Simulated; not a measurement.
SrHfO₃: Sr-87 nuclear quadrupole resonance

Cell: a computed structure from the Materials Project (it need not be an observed phase), taken as it stands.

```
Sr Hf O
1.0
     5.77701    0.00000    0.00000
     0.00000    8.14071    0.00000
     0.00000    0.00000    5.76053
Sr Hf O
4 4 12
Direct
  0.52440 0.25000 0.50522
  0.97560 0.75000 0.00522
  0.02440 0.25000 0.99478
  0.47560 0.75000 0.49478
  0.00000 0.00000 0.50000
  0.50000 0.00000 0.00000
  0.50000 0.50000 0.00000
  0.00000 0.50000 0.50000
  0.28071 0.46524 0.71931
  0.21929 0.53476 0.21931
  0.78071 0.03476 0.78069
  0.71929 0.96524 0.28069
  0.71929 0.53476 0.28069
  0.78071 0.46524 0.78069
  0.21929 0.96524 0.21931
  0.28071 0.03476 0.71931
  0.98661 0.25000 0.43366
  0.51339 0.75000 0.93366
  0.48661 0.25000 0.06634
  0.01339 0.75000 0.56634
```

Atoms are numbered from 1 in the order listed; like atoms form one site, named after its first atom.

Method: Kohn–Sham DFT, PBE, plane waves and PAW, scalar-relativistic, 420 eV cutoff, Γ-centred 4×3×4 k-points, Fermi–Dirac smearing 0.02 eV.

Sr-87: I = 9/2, Q = 305.0 mb (year-2017 value). Static lattice, zero field.

(1) The simulated lines lie at 2.35, 2.91, 3.54, 4.89, 5.26 MHz. What are |C_Q|, η and |V_zz| at Sr?

## Answers

(1) For I = 9/2 and η = 0 the lines are |C_Q|/24 times 1, 2, 3 and 4; η shifts the lowest up most. At large η the states mix, and weaker lines appear at sums of the main ones; lines under 5 % of the strongest are left out. Here |C_Q| = 30.0 MHz, η = 0.53 and |V_zz| = 4.07 × 10²¹ V/m². The calculation gives V_zz negative; the lines don't show the sign. The site has 8 O at 2.54–2.88 Å; also 2 O at 3.13–3.24 Å.

At this cell the PBE pressure is 6 GPa, so with PBE the cell would grow if it were relaxed. The entry's cell may itself be off. Without spin–orbit coupling (the program notes it for Sr) the gradients can shift by some per cent, and by up to a factor of two, as the program warns.

Run time: the run behind this (20 atoms in its input) took 36 s of wall time on one thread of Intel Xeon 6975P-C (Granite Rapids). Command: `dft run input.yaml --threads 1 --pin off --max-ram 2560MiB --backend cpu --events-out ev --progress --plain --runs-dir out`. The host was shared with other jobs. The program was a development build.
